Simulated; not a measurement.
# Ac (Fm-3m): reference runs

How does Ac come out in PBE? The cell is run as given and disturbed.

All numbers are computed with an electronic-structure code; they aren't measurements. Logs are shortened: lines on timing, memory, paths and dates and some standing lists are left out, and cuts for length are marked.

## Step 1: Starting point

The structure is cubic, space group Fm-3m (No. 225). Conventional cell: a = 5.311 Å, b = 5.311 Å, c = 5.311 Å, α = 90.00°, β = 90.00°, γ = 90.00°. Ac (site symmetry m-3m) has 12 Ac at 3.76 Å as nearest neighbours.

## Step 2: Single point, PBE

input.yaml

```yaml
crystal:
  lattice:
    - [0.0, 2.6555, 2.6555]
    - [2.6555, 0.0, 2.6555]
    - [2.6555, 2.6555, 0.0]
  atoms:
    - { symbol: Ac, position: [0.0, 0.0, 0.0] }
kpoints:
  mp_grid: { grid: [9, 9, 9] }
scf:
  occupations: { method: fermi_dirac, width: 0.05 }
hamiltonian:
  xc: pbe
  pseudopotentials: { kind: all_electron, lapw: { basis_error: 0.001 } }
output:
  forces: true
  stress: true
  eigenvalues: true
  populations: true
```

Potentials or basis: all-electron LAPW, scalar-relativistic.

Run with:

```console
> dft run input.yaml --threads 2 --pin off --max-ram 5120MiB --backend cpu --events-out ev --progress --plain --runs-dir out
```

Standard output:

```text
Warning: RAYON_NUM_THREADS=2 ignored (pool sized by the plan → 2); use --threads N
Ac: projections on atomic orbitals take those of the free atom 1s2 2s2 2p6 3s2 3p6 3d10 4s2 4p6 4d10 4f14 5s2 5p6 5d10 5f0 6s2 6p6 6d1 7s2, of charge +0.00 (hamiltonian.pseudopotentials.projection_atoms)
LAPW: plane waves up to 5.512 Å⁻¹, error target 1.0e-3 eV per atom; small_component_spin mean_spin; Ac in spheres of 1.878 Å, 27 of its electrons in bands, Dirac shells [] (how accurate: hamiltonian.pseudopotentials.lapw.basis_error, Limitations)
Engine: dft, x86_64-unknown-linux-gnu
Pseudopotentials: kind: all_electron
Pseudopotential: Ac, LAPW, valence charge 27, lapw/all_electron/scalar/gaussian/Ac, Koelling and Harmon's equation, gaussian nucleus
Functional definition: PBE
  parameter kappa = 0.804
  parameter beta = 0.06672455060314922
  exchange = pbe_x(kappa = kappa, mu = beta*pi^2/3)
  correlation = pbe_c(beta = beta)
Crystal: 1 atoms, lattice volume = 37.451 Å³
Basis set: ecut = 115.76284432850007 eV, 113 PW (Γ), exchange–correlation at level 2
Bands: 18, of which v1, the nominal top of the filled ones, is band 14 counted from 1 (13 counted from 0)
Symmetry: 48 space group operations
Space group: Fm-3m (ITA 225), of the structure as read, at distance tolerance 3.3e-5 Å
k-points: 35 of 729
Non-local potential: Ac, projectors of the file, none
Initial density: superposition of atomic densities (chi_scale 0.1, normalization cell)
Initial wavefunctions: plane waves of lowest kinetic energy (no species holds an atomic orbital)
Functional: x = pbe(κ = 0.804, μ = 0.2195149727645171), c = pbe(β = 0.06672455060314922)
iter 1 solved again at ethr=3.15e-5 eV; its pass at ethr=1.00e-1 eV (dr2=8.49e-3 eV) is discarded
SCF iter   1: F=—  HF=-699101.280157 eV  |F-HF|=—  |Δ(HF+E_count)|=         —  Δρ=4.73e-3  dr2=8.61e-3  ethr=3.15e-5  ⟨swp⟩=3.6  Hψ=4483  notcnv=0
preconditioner: auto → none  [insulator: Δε(μ)=0.154 eV  Ē_g=13.185 eV  σ=0.050 eV  W_gap=0.56  n_scr=14 (ndim 8)  ℏωp=18.2 eV  f_vac=0.000  D(μ)=1.50/eV (n_scr^D=14)  ε∞_Penn≈2.9]
SCF iter   2: F=—  HF=-699101.251706 eV  |F-HF|=—  |Δ(HF+E_count)|=   2.85e-2  Δρ=1.96e-3  dr2=1.35e-3  ethr=3.15e-5  ⟨swp⟩=2.2  Hψ=2144  notcnv=0
SCF iter   3: F=—  HF=-699101.250820 eV  |F-HF|=—  |Δ(HF+E_count)|=   8.86e-4  Δρ=6.49e-4  dr2=1.42e-4  ethr=4.99e-6  ⟨swp⟩=2.0  Hψ=2022  notcnv=0
iter 4 solved again at ethr=2.97e-8 eV; its pass at ethr=5.24e-7 eV (dr2=8.03e-6 eV) is discarded
SCF iter   4: F=—  HF=-699101.250878 eV  |F-HF|=—  |Δ(HF+E_count)|=   5.81e-5  Δρ=1.59e-4  dr2=8.04e-6  ethr=2.97e-8  ⟨swp⟩=2.0  Hψ=3274  notcnv=0
SCF iter   5: F=—  HF=-699101.250886 eV  |F-HF|=—  |Δ(HF+E_count)|=   8.14e-6  Δρ=1.79e-5  dr2=1.11e-7  ethr=2.97e-8  ⟨swp⟩=3.0  Hψ=2078  notcnv=0
SCF iter   6: F=-699101.250887 eV  HF=-699101.250887 eV  |F-HF|=2.33e-10  |Δ(HF+E_count)|=   1.42e-7  Δρ=4.37e-7  dr2=8.82e-11  ethr=4.11e-10  ⟨swp⟩=3.0  Hψ=2084  notcnv=0
SCF 1 converged in 6 iterations: F = -699101.250887 eV  dr2 = 8.82e-11
the search or the solves at the SCF's close seem to have found levels that the self-consistency loop had missed (the run counts 1). By its estimate they hold under 1e-12 electrons; where the run keeps them, the occupations were computed again with them
SCF converged after 6 iterations
Free energy (F): -699101.250887 eV
Harris-Foulkes:  -699101.250887 eV  (|F-HF|=2.33e-10)
Internal energy: -699101.237853 eV  (E = F + TS)
E sigma→0 (E₀):  -699101.244370 eV
Entropy (-TS):   -0.013034 eV (-13.034 meV/atom)
Fermi energy:    18.001781 eV
--- Per-component energies (eV) ---
  E_band       = -1439.560181
  E_kinetic    = 830823.211807
  E_xc         = -12197.077407
  E_electrostatic = -1517727.372253  (all electrons and nuclei)
  E_smearing   = -0.013034  (= −TS)
  E_closure    = 0.000000  (closes the sum)
  E_atoms      = -699097.348369  (free atoms, spherical and without spin; not in F)
  Σ components = -699101.250887   (vs F -699101.250887, Δ=0.00e0)
  Basis errors (estimates in eV, not in F): energy 1.6e-4 per atom: plane waves 1.5e-4 (1.1e-4 summed), levels above the bands 1.9e-31, relativity 1.6e-8, radial functions 9.3e-6, core shells 2.2e-7; eigenvalues (radial functions only) 8.0e-7; not estimated: angular momenta, meshes, grids; target (lapw.basis_error) 1.0e-3; muffin-tin radii Ac 1.878 Å
--- Forces (eV/Å), atoms counted from 1 ---
  atom   1  Ac    -0.00000000    -0.00000000    -0.00000000
  max |Σ_I F_I| component: 2.38e-31 eV/Å
--- Stress (GPa, compression-positive) ---
        6.242522      -0.000000      -0.000000
       -0.000000       6.242522      -0.000000
       -0.000000      -0.000000       6.242522
  P = ⅓ Tr σ = 6.2425 GPa (62.425 kbar)
--- Band table (eV; the first three rows and the last of 35) ---
  k-point 0: bands = ["-151.3462", "-151.3462", "-151.3462", "-56.5301", "-56.5301", "-56.5273", "-56.5273", "-56.5273", "-17.2857", "3.8977", "3.8977", "3.8977", "13.7325", "19.6909", "19.6909", "19.6909", "20.4076", "22.1226"]
  k-point 1: bands = ["-151.3462", "-151.3462", "-151.3462", "-56.5301", "-56.5301", "-56.5272", "-56.5272", "-56.5272", "-17.2630", "3.5822", "3.8636", "3.8636", "14.2233", "18.9335", "19.8205", "19.8205", "21.3029", "21.6547"]
  k-point 2: bands = ["-151.3462", "-151.3462", "-151.3462", "-56.5301", "-56.5301", "-56.5271", "-56.5270", "-56.5270", "-17.2049", "2.8786", "3.7789", "3.7789", "15.2087", "18.5976", "19.9193", "19.9193", "21.2189", "21.4090"]
  k-point 34: bands = ["-151.3462", "-151.3462", "-151.3462", "-56.5302", "-56.5298", "-56.5270", "-56.5267", "-56.5262", "-17.0257", "2.3159", "2.5829", "3.1136", "17.0857", "18.2503", "18.7740", "20.2621", "22.5116", "22.5415"]
--- Löwdin populations: 1 site ---
  site symbol       q [e]
     0     Ac     88.9953
  spilling = 0.000053 (of n_electrons = 89.000000)
```

Run time: 0.89 s. Hardware: 2 threads of AMD EPYC 9R45 (Zen 5), shared host; peak memory 0.28 GiB.

What came out:

```
Free energy            : -699101.2509 eV
Pressure               : 6.2 GPa
Band gap on the k mesh : none (metal or under the smearing width)
```

Levels at points of the mesh, in eV from the Fermi level:
| k point | band 11 | band 12 | band 13 | band 14 | band 15 | band 16 |
| --- | --- | --- | --- | --- | --- | --- |
| (0.00, 0.00, 0.00) | -14.10 | -14.10 | -4.27 | 1.69 | 1.69 | 1.69 |

Caveat: spin-orbit coupling is left out, which moves the levels of the heavy elements.

## Step 3: Single point, PBE (cell strained at random at fixed volume)

Edit input.yaml of step 2 so:

```diff
@@ -2,7 +2,7 @@
   lattice:
-    - [0.0, 2.6555, 2.6555]
-    - [2.6555, 0.0, 2.6555]
-    - [2.6555, 2.6555, 0.0]
+    - [-0.046064, 2.664449, 2.78222]
+    - [2.519649, -0.001216, 2.737371]
+    - [2.536826, 2.636777, -0.018393]
   atoms:
-    - { symbol: Ac, position: [0.0, 0.0, 0.0] }
+    - { symbol: Ac, position: [-0.01204, 0.006857, -0.005195] }
 kpoints:
```

Potentials or basis: all-electron LAPW, scalar-relativistic.

Run with:

```console
> dft run input.yaml --threads 2 --pin off --max-ram 5120MiB --backend cpu --events-out ev --progress --plain --runs-dir out
```

Standard output:

```text
Warning: RAYON_NUM_THREADS=2 ignored (pool sized by the plan → 2); use --threads N
Ac: projections on atomic orbitals take those of the free atom 1s2 2s2 2p6 3s2 3p6 3d10 4s2 4p6 4d10 4f14 5s2 5p6 5d10 5f0 6s2 6p6 6d1 7s2, of charge +0.00 (hamiltonian.pseudopotentials.projection_atoms)
LAPW: plane waves up to 5.660 Å⁻¹, error target 1.0e-3 eV per atom; small_component_spin mean_spin; Ac in spheres of 1.830 Å, 27 of its electrons in bands, Dirac shells [] (how accurate: hamiltonian.pseudopotentials.lapw.basis_error, Limitations)
[... 8 set-up lines as earlier in the session ...]
Crystal: 1 atoms, lattice volume = 37.451 Å³
Basis set: ecut = 122.06469879459917 eV, 115 PW (Γ), exchange–correlation at level 2
Bands: 18, of which v1, the nominal top of the filled ones, is band 14 counted from 1 (13 counted from 0)
Symmetry: 2 space group operations
Space group: P-1 (ITA 2), of the structure as read, at distance tolerance 3.3e-5 Å
k-points: 365 of 729
[... 2 set-up lines as earlier in the session ...]
[... 13 lines left out ...]
SCF 1 converged in 8 iterations: F = -699101.234841 eV  dr2 = 4.95e-9
SCF converged after 8 iterations
Free energy (F): -699101.234841 eV
Harris-Foulkes:  -699101.234841 eV  (|F-HF|=2.21e-9)
Internal energy: -699101.220796 eV  (E = F + TS)
E sigma→0 (E₀):  -699101.227819 eV
Entropy (-TS):   -0.014045 eV (-14.045 meV/atom)
Fermi energy:    17.999220 eV
--- Per-component energies (eV) ---
  E_band       = -1439.644579
  E_kinetic    = 830823.238899
  E_xc         = -12197.085113
  E_electrostatic = -1517727.374582  (all electrons and nuclei)
  E_smearing   = -0.014045  (= −TS)
  E_closure    = 0.000000  (closes the sum)
  E_atoms      = -699097.348369  (free atoms, spherical and without spin; not in F)
  Σ components = -699101.234841   (vs F -699101.234841, Δ=0.00e0)
  Basis errors (estimates in eV, not in F): energy 2.2e-4 per atom: plane waves 2.1e-4 (1.1e-4 summed), levels above the bands 8.3e-34, relativity 1.7e-8, radial functions 1.2e-5, core shells 4.7e-7; eigenvalues (radial functions only) 1.1e-6; not estimated: angular momenta, meshes, grids; target (lapw.basis_error) 1.0e-3; muffin-tin radii Ac 1.830 Å
--- Forces (eV/Å), atoms counted from 1 ---
  atom   1  Ac     0.00000000     0.00000000     0.00000000
  max |Σ_I F_I| component: 0.00e0 eV/Å
--- Stress (GPa, compression-positive) ---
        7.588309       0.393438       0.716558
        0.393438       6.522465      -0.287279
        0.716558      -0.287279       4.884220
  P = ⅓ Tr σ = 6.3317 GPa (63.317 kbar)
--- Band table (eV; the first three rows and the last of 365) ---
  k-point 0: bands = ["-151.3513", "-151.3506", "-151.3467", "-56.5366", "-56.5331", "-56.5313", "-56.5294", "-56.5288", "-17.2921", "3.8376", "3.9060", "3.9400", "13.7344", "19.2542", "19.7531", "20.1619", "20.4364", "21.7554"]
  k-point 1: bands = ["-151.3513", "-151.3506", "-151.3467", "-56.5366", "-56.5330", "-56.5312", "-56.5294", "-56.5288", "-17.2692", "3.5758", "3.8278", "3.8956", "14.2246", "18.9128", "19.5676", "20.1344", "21.1207", "21.4920"]
  k-point 2: bands = ["-151.3513", "-151.3506", "-151.3467", "-56.5364", "-56.5329", "-56.5312", "-56.5294", "-56.5286", "-17.2107", "2.8715", "3.7216", "3.8326", "15.2091", "18.6026", "19.5346", "20.3177", "21.0723", "21.3186"]
  k-point 364: bands = ["-151.3513", "-151.3506", "-151.3467", "-56.5366", "-56.5331", "-56.5304", "-56.5290", "-56.5285", "-17.0954", "1.8522", "3.4743", "3.5674", "16.0802", "18.6885", "19.3717", "20.6508", "21.8146", "22.2515"]
--- Löwdin populations: 1 site ---
  site symbol       q [e]
     0     Ac     88.9953
  spilling = 0.000052 (of n_electrons = 89.000000)
```

Wall time 5.8 s (2 threads of AMD EPYC 9R45 (Zen 5), shared host); peak memory 0.47 GiB.

Results:

* Free energy: -699101.2348 eV
* Pressure: 6.3 GPa
* Band gap on the k mesh: none (metal or under the smearing width)

Levels at points of the mesh, in eV from the Fermi level:
```csv
k point,band 11,band 12,band 13,band 14,band 15,band 16
"(0.00, 0.00, 0.00)",-14.09,-14.06,-4.26,1.25,1.75,2.16
```

Caveat: spin-orbit coupling is left out, which moves the levels of the heavy elements.
